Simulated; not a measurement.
BiRh under changes of volume

One of the cells (20.550 Å³/atom); the others are scaled copies at fixed shape and fractional positions:

```xyz
4
Lattice="4.0940 0.0000 0.0000 -2.0470 3.5455 0.0000 0.0000 0.0000 5.6630" Properties=species:S:1:pos:R:3 pbc="T T T"
Bi    2.0470    1.1818    4.2473
Bi    0.0000    2.3637    1.4158
Rh    0.0000    0.0000    2.8315
Rh    0.0000    0.0000    0.0000
```

```yaml
Program: an electronic-structure code
Functional: PBEsol
Potentials_or_basis: built-in PAW
Cutoff: "420 eV (not typed: the program's choice for these potentials)"
k_mesh: 8 × 8 × 5
Occupations: fermi-dirac, width 0.05 eV
Spin: no spin polarisation
```

```tsv
volume (Å³/atom)	energy over the lowest point (meV/atom)	pressure (GPa)
19.317	37.87	10.1
19.728	16.75	6.5
20.139	4.46	3.3
20.550	0.00	0.4
20.961	2.43	-2.1
21.372	?	?
21.783	24.80	-6.3
```

**Question.** What does the run at 21.372 Å³/atom give?

**Answer.** Energy over the lowest point 10.94 meV/atom; pressure -4.4 GPa.

Worked out: A Birch-Murnaghan fit of order 3 (a polynomial in V^(-2/3)) to the other rows has its minimum at 20.60 Å³/atom with B0 = V·E''(V) = 132 GPa and B' = 5.3 at fixed shape and positions, which overstates the stiffness. It gives 10.93 meV/atom at 21.372 Å³/atom, against the run's 10.94, and -dE/dV = -4.4 GPa, against -4.4.

Energies are extrapolated to zero smearing.

Caveats: the PAW data sets come from PBE, with cores solved anew for the run's functional, which leaves a small shift of forces and pressure.

Timing: 7 timed runs behind this (PBEsol single point; inputs of 4 atoms) took 2.3 to 3.3 s of wall time each (median 2.4 s), on 2 threads of Arm Neoverse V2. Launch command: `dft run input.yaml --threads 2 --pin off --max-ram 5632MiB --backend cpu --events-out ev --progress --plain --runs-dir out`. The hosts were shared, so the times are rough. The program was a development build.
